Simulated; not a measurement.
# CdB2O4: the cost of one run

Program: an electronic-structure code. Level of theory: DFT, PBE, plane-wave PAW, default files, scalar-relativistic, as far as a step names no other. These are calculated values, not measurements.

1 further run of the same task is left out (it didn't finish).

## (1) The structure to begin with

The structure is trigonal, space group R3c (No. 161). Conventional cell: a = 11.662 Å, b = 11.662 Å, c = 11.823 Å, α = 90.00°, β = 90.00°, γ = 120.00°. Cd (site symmetry 1) has 6 O at 2.29 to 2.53 Å as nearest neighbours. B (site symmetry 1) is surrounded by 3 O at 1.32 to 1.42 Å. Around B (site symmetry 1) lie 3 O at 1.33 to 1.41 Å. O (site symmetry 1) has 2 B at 1.41 to 1.42 Å as nearest neighbours. O (site symmetry 1) is surrounded by 1 B at 1.32 Å. O (site symmetry 1) has 1 B at 1.33 Å as nearest neighbours. O (site symmetry 1) is surrounded by 2 B at 1.40 to 1.41 Å.

Coordinates:

```cif
data_structure
_symmetry_space_group_name_H-M 'R3c:H'
_symmetry_Int_Tables_number 161
_cell_length_a 11.6617
_cell_length_b 11.6617
_cell_length_c 11.8234
_cell_angle_alpha 90.000
_cell_angle_beta 90.000
_cell_angle_gamma 120.000
_cell_volume 1392.51
loop_
_atom_site_label
_atom_site_type_symbol
_atom_site_symmetry_multiplicity
_atom_site_Wyckoff_symbol
_atom_site_fract_x
_atom_site_fract_y
_atom_site_fract_z
_atom_site_occupancy
Cd1 Cd 18 b 0.68812 0.67291 0.50350 1
B1 B 18 b 0.71217 0.47325 0.29128 1
B2 B 18 b 0.86760 0.89029 0.69721 1
O1 O 18 b 0.46784 0.75669 0.62406 1
O2 O 18 b 0.76336 0.60341 0.29370 1
O3 O 18 b 0.87451 0.59100 0.52324 1
O4 O 18 b 0.89345 0.87232 0.19767 1
```

## (2) First run, atoms as given

input.yaml

```yaml
crystal:
  lattice:
    - [5.8308464075, 3.366440743, 3.9411493432]
    - [-5.8308464075, 3.366440743, 3.9411493432]
    - [0.0, -6.7328814859, 3.9411493432]
  atoms:
    - { symbol: Cd, position: [0.191622, 0.488289, 0.830584] }
    - { symbol: Cd, position: [0.330584, 0.988289, 0.691622] }
    - { symbol: Cd, position: [0.691622, 0.330584, 0.988289] }
    - { symbol: Cd, position: [0.488289, 0.830584, 0.191622] }
    - { symbol: Cd, position: [0.830584, 0.191622, 0.488289] }
    - { symbol: Cd, position: [0.988289, 0.691622, 0.330584] }
    - { symbol: B, position: [0.00345, 0.052357, 0.818035] }
    - { symbol: B, position: [0.564806, 0.7199, 0.806912] }
    - { symbol: B, position: [0.318035, 0.552357, 0.50345] }
    - { symbol: B, position: [0.064806, 0.306912, 0.2199] }
    - { symbol: B, position: [0.2199, 0.064806, 0.306912] }
    - { symbol: B, position: [0.50345, 0.318035, 0.552357] }
    - { symbol: B, position: [0.052357, 0.818035, 0.00345] }
    - { symbol: B, position: [0.806912, 0.564806, 0.7199] }
    - { symbol: B, position: [0.7199, 0.806912, 0.564806] }
    - { symbol: B, position: [0.552357, 0.50345, 0.318035] }
    - { symbol: B, position: [0.306912, 0.2199, 0.064806] }
    - { symbol: B, position: [0.818035, 0.00345, 0.052357] }
    - { symbol: O, position: [0.091903, 0.912913, 0.867366] }
    - { symbol: O, position: [0.057062, 0.133744, 0.69029] }
    - { symbol: O, position: [0.397745, 0.239733, 0.932236] }
    - { symbol: O, position: [0.432236, 0.739733, 0.897745] }
    - { symbol: O, position: [0.19029, 0.633744, 0.557062] }
    - { symbol: O, position: [0.091112, 0.176539, 0.32535] }
    - { symbol: O, position: [0.367366, 0.412913, 0.591903] }
    - { symbol: O, position: [0.239733, 0.932236, 0.397745] }
    - { symbol: O, position: [0.676539, 0.591112, 0.82535] }
    - { symbol: O, position: [0.557062, 0.19029, 0.633744] }
    - { symbol: O, position: [0.591112, 0.82535, 0.676539] }
    - { symbol: O, position: [0.867366, 0.091903, 0.912913] }
    - { symbol: O, position: [0.412913, 0.591903, 0.367366] }
    - { symbol: O, position: [0.176539, 0.32535, 0.091112] }
    - { symbol: O, position: [0.133744, 0.69029, 0.057062] }
    - { symbol: O, position: [0.32535, 0.091112, 0.176539] }
    - { symbol: O, position: [0.897745, 0.432236, 0.739733] }
    - { symbol: O, position: [0.591903, 0.367366, 0.412913] }
    - { symbol: O, position: [0.82535, 0.676539, 0.591112] }
    - { symbol: O, position: [0.739733, 0.897745, 0.432236] }
    - { symbol: O, position: [0.633744, 0.557062, 0.19029] }
    - { symbol: O, position: [0.69029, 0.057062, 0.133744] }
    - { symbol: O, position: [0.932236, 0.397745, 0.239733] }
    - { symbol: O, position: [0.912913, 0.867366, 0.091903] }
kpoints:
  mp_grid: { grid: [3, 3, 3] }
scf:
  occupations: { method: fermi_dirac, width: 0.02 }
hamiltonian:
  xc: pbe
  pseudopotentials: { kind: paw }
output:
  forces: true
  stress: true
  populations: true
  efg:
    quadrupole_moments_barn: { B: 0.04059, O: -0.02558 }
    contact_densities: true
```

On the command line:

```bash
dft run input.yaml --threads 1 --pin off --max-ram 2560MiB --backend cpu --events-out ev --progress --plain --runs-dir out
```

What time and memory should one allow on 1 thread of Arm Neoverse V2, shared host?

About 1.7 min, with a peak of 1 GiB.
